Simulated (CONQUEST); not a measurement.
SrCl2 under changes of volume

One of the cells (28.299 Å³/atom); the others are scaled copies at fixed shape and fractional positions:

```
Sr Cl
1.0
     4.93327    0.00000    0.00000
     0.00000    4.93327    0.00000
     0.00000    0.00000    6.97670
Sr Cl
2 4
Direct
  0.00000 0.00000 0.00000
  0.50000 0.50000 0.50000
  0.00000 0.50000 0.25000
  0.50000 0.00000 0.75000
  0.00000 0.50000 0.75000
  0.50000 0.00000 0.25000
```

```yaml
Program: CONQUEST 1.3
Functional: PBEsol
Potentials_or_basis: PseudoDojo NC PBEsol, DZP, grid of 48 × 48 × 72 points
k_mesh: 6 × 6 × 4
Occupations: fermi-dirac, width 0.05 eV
Spin: no spin polarisation
```

```csv
volume (Å³/atom),energy over the lowest point (meV/atom),pressure (GPa),gap on the mesh (eV)
26.601,?,?,?
27.167,1.57,0.8,5.28
27.733,0.00,0.0,5.29
28.299,1.24,-0.7,5.25
28.865,4.84,-1.3,5.18
29.431,10.37,-2.0,5.10
29.997,18.50,-2.6,5.03
```

Question: What does the run at 26.601 Å³/atom give?

Answer: Energy over the lowest point 6.58 meV/atom; pressure 1.9 GPa; gap on the mesh 5.26 eV.

Worked out: A Birch-Murnaghan fit of order 3 (a polynomial in V^(-2/3)) to the other rows has its minimum at 27.77 Å³/atom with B0 = V·E''(V) = 35 GPa (rough, since the energies scatter). It gives 5.69 meV/atom at 26.601 Å³/atom, against the run's 6.58, and -dE/dV = 1.6 GPa, against 1.9. A parabola through the other rows of the gap, of slope 1.11 eV per unit of ln V there, extrapolates to 5.28 eV, against the run's 5.26.

Energies are extrapolated to zero smearing.

Caveats: the basis of atomic orbitals isn't converged, which shifts pressures, moduli and gaps; the run breaks the cell's symmetry a little (some runs).

A mesh can miss the band edges. Spin-orbit coupling on Sr is left out.

Timing: 7 timed runs behind this (PBEsol equation of state) took 2 to 2.6 min of wall time each (median 2.3 min), on one thread of AMD EPYC 7R43 (Zen 3). Launch command: `OMP_NUM_THREADS=1 Conquest`. The hosts were shared with other jobs.
